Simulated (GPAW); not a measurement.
Here is a GPAW 26.7.0 calculation.

The input run.py:

```python
from ase import Atoms
from ase.calculators.mixing import SumCalculator
from ase.filters import FrechetCellFilter
from ase.io import write
from ase.optimize import BFGS
from dftd4.ase import DFTD4
from gpaw import GPAW, PW, setup_paths

setup_paths.insert(0, '.')

atoms = Atoms(['Au', 'Au', 'Ti', 'Ti'],
              cell=[[3.32226218, 0.0, 0.0],
                    [0.0, 3.32226218, 0.0],
                    [0.0, 0.0, 6.10292196]],
              scaled_positions=[[0.5, 0.0, 0.63965515],
                                [0.0, 0.5, 0.36034485],
                                [0.5, 0.0, 0.13550115],
                                [0.0, 0.5, 0.86449885]],
              pbc=True)

calc = GPAW(mode=PW(600),
            xc='PBEsol',
            kpts={'size': (6, 6, 3), 'gamma': True},
            occupations={'name': 'fermi-dirac', 'width': 0.05},
            nbands=43,
            convergence={'density': 1e-05, 'forces': 0.0001},
            maxiter=150,
            txt='gpaw.txt')
atoms.calc = SumCalculator([calc, DFTD4(method='pbesol')])
opt = BFGS(FrechetCellFilter(atoms), trajectory='relax.traj', logfile='-')
done = opt.run(fmax=0.02, steps=60)
calc.write('gs.gpw')
write('result.traj', atoms)
print('Converged:', done)
print('Cell:', atoms.cell.cellpar().round(4))
print('Volume:', round(atoms.get_volume(), 4))
print(atoms.get_scaled_positions().round(5))
```

Potentials or basis: PAW data sets generated in the run's folder for this functional, pw.

Command:

```console
$ gpaw-setup -f PBEsol Au Ti
$ OMP_NUM_THREADS=1 python run.py
```

Problem. What does it give for the dispersion energy per atom?

Solution. -0.254 eV.

Problem. Estimate the relaxed volume.

Solution. 16.29 Å³/atom.

Problem. Predict the band gap on the k mesh.

Solution. None (metal or under the smearing width).

Final structure:
```xyz
4
Lattice="3.2888 0.0000 0.0000 0.0000 3.2888 0.0000 0.0000 0.0000 6.0240" Properties=species:S:1:pos:R:3 pbc="T T T"
Au    1.6444    0.0000    3.8555
Au    0.0000    1.6444    2.1685
Ti    1.6444    0.0000    0.8084
Ti    0.0000    1.6444    5.2157
```

Caveat: with these Cu and Au data sets, volumes or pressures lay over 1.5 % or 2 GPa off other programs in two to four cells of ten; the real-space grid changes only in steps as the cell moves; pairwise dispersion overbinds metals, which lowers pressure and volume. The run has no spin-orbit coupling, so splittings on Au are missing.

Cost: the PBEsol+D4 cell relaxation behind this (4 atoms in its input) took 3 min (wall time) on one thread of Arm Neoverse V2. The host was shared with other jobs, which can slow a run.
